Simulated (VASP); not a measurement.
# CuNi: single point with RPBE

CuNi:

```
CELL_PARAMETERS angstrom
1.23899 0.71533 4.07152
-1.23899 0.71533 4.07152
0.00000 -1.43066 4.07152
ATOMIC_POSITIONS crystal
Cu 0.00000 0.00000 0.00000
Ni 0.50000 0.50000 0.50000
```

The cell comes from a database or a generator and needn't be the stable form of this composition.

* Program: VASP 6.6.1
* Task: single point
* Functional: RPBE
* Potentials or basis: VASP PAW PBE potentials, release 64 (Cu, Ni)
* Cutoff: 520 eV
* k mesh: 12 × 12 × 12
* Occupations: gaussian, width 0.1 eV
* Spin: collinear spin, ferromagnetic start
* Starting moments: [0.6, 1.0] μB

```
Pressure                                              : 14.4 GPa
Band gap on the k mesh                                : none (metal or under the smearing width)
Net moment                                            : 0.00 μB per cell
Valence electrons inside the program's atomic spheres : Cu 10.09; Ni 9.34
```

Stress tensor (GPa, compression positive):
```
14.16  0.00  0.00
 0.00 14.16  0.00
 0.00  0.00 14.79
```

Levels at points of the mesh, in eV from the Fermi level:
Spin up:
```csv
k point,band 7,band 8,band 9,band 10,band 11,band 12,band 13,band 14,band 15,band 16
"(0.00, 0.00, 0.00)",-2.31,-1.33,-1.33,-0.62,-0.27,-0.27,5.31,22.21,23.66,24.51
"(0.50, 0.00, 0.00)",-1.87,-1.37,-0.88,0.08,1.69,2.37,7.88,8.43,13.98,14.43
"(0.50, 0.50, 0.00)",-0.87,-0.58,-0.36,-0.14,0.09,2.19,5.38,8.88,14.49,14.67
"(0.50, 0.50, 0.50)",-1.97,-1.97,-1.64,-1.64,-0.50,-0.50,13.80,14.15,23.78,23.78
```
Spin down:
```tsv
k point	band 7	band 8	band 9	band 10	band 11	band 12	band 13	band 14	band 15	band 16
(0.00, 0.00, 0.00)	-2.31	-1.33	-1.33	-0.62	-0.27	-0.27	5.31	22.21	23.66	24.51
(0.50, 0.00, 0.00)	-1.87	-1.37	-0.88	0.08	1.69	2.37	7.88	8.43	13.98	14.43
(0.50, 0.50, 0.00)	-0.87	-0.58	-0.36	-0.14	0.09	2.19	5.38	8.88	14.49	14.67
(0.50, 0.50, 0.50)	-1.97	-1.97	-1.64	-1.64	-0.50	-0.50	13.80	14.15	23.78	23.78
```

Run time: 4.8 min on 1 thread of Intel(R) Xeon(R) Platinum 8488C (Sapphire Rapids) (shared host), peak memory 0.31 GiB.

Caveat: the PAW data sets were made with another functional, which shifts forces and pressure a little.
